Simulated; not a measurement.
TiB: from a guess to a relaxed structure

These are results of DFT PBE, scalar-relativistic, plane waves, PAW, not measurements. Cutoff 420 eV, Gaussian smearing, Γ-centred meshes. Cell and atoms relax first on a coarse mesh and then on a finer one. In between, the cell is made exact in the group found at 0.06 Å. In metals the finer mesh still leaves noise of several meV/atom or more. The steps can't lower the symmetry of their start. No spin polarisation in the relaxation; trial moments died out in a coarse test.

The guess for TiB was made by a generator: species swapped into a database cell of PbSe (Fm-3m, No. 225), with Ti on the Pb sites and B on the Se sites. Lengths were set from tabulated atomic sizes, so they are only a guess.

```cif
data_structure
_symmetry_space_group_name_H-M 'P 1'
_symmetry_Int_Tables_number 1
_cell_length_a 3.1119
_cell_length_b 3.1119
_cell_length_c 3.1119
_cell_angle_alpha 60.000
_cell_angle_beta 60.000
_cell_angle_gamma 60.000
_cell_volume 21.31
loop_
_atom_site_label
_atom_site_type_symbol
_atom_site_fract_x
_atom_site_fract_y
_atom_site_fract_z
_atom_site_occupancy
Ti1 Ti 0.00000 0.00000 0.00000 1
B1 B 0.50000 0.50000 0.50000 1
```

Formation energies are uncorrected and refer to the elements' standard structures at the same level.

Question: Where does the relaxation end?

Answer: The symmetry stays Fm-3m (No. 225). The end has the rock salt type. The volume per atom grows by 9.1 %, from 10.7 to 11.6 Å³. The shortest distance goes from 2.20 Å (Ti–B) to 2.27 Å (Ti–B). Conventional cell: a = 4.531 Å. Around Ti lie 6 B at 2.27 Å; B has 6 Ti at 2.27 Å.

```cif
data_structure
_symmetry_space_group_name_H-M 'Fm-3m'
_symmetry_Int_Tables_number 225
_cell_length_a 4.5310
_cell_length_b 4.5310
_cell_length_c 4.5310
_cell_angle_alpha 90.000
_cell_angle_beta 90.000
_cell_angle_gamma 90.000
_cell_volume 93.02
loop_
_atom_site_label
_atom_site_type_symbol
_atom_site_symmetry_multiplicity
_atom_site_Wyckoff_symbol
_atom_site_fract_x
_atom_site_fract_y
_atom_site_fract_z
_atom_site_occupancy
Ti1 Ti 4 a 0.00000 0.00000 0.00000 1
B1 B 4 b 0.50000 0.00000 0.00000 1
```

Question: How does it come out in energy, and is it a metal?

Answer: The energy over the elements is −0.33 eV/atom and the gap on the 22×22×22 mesh of the 2-atom cell is 0 eV (a metal).

The last run used Gaussian smearing of 0.10 eV. Symmetry constrained the relaxation, so the result can be a saddle point. In all, the 3 runs took 96 s on 1 thread of Intel(R) Xeon(R) Processor @ 2.50GHz (Skylake/Cascade Lake), with other jobs on the host. Another cell of TiB relaxed alike, in Pnma (a cell as deposited in COD), lies 0.52 eV/atom lower, so this cell isn't the stable form at this level.
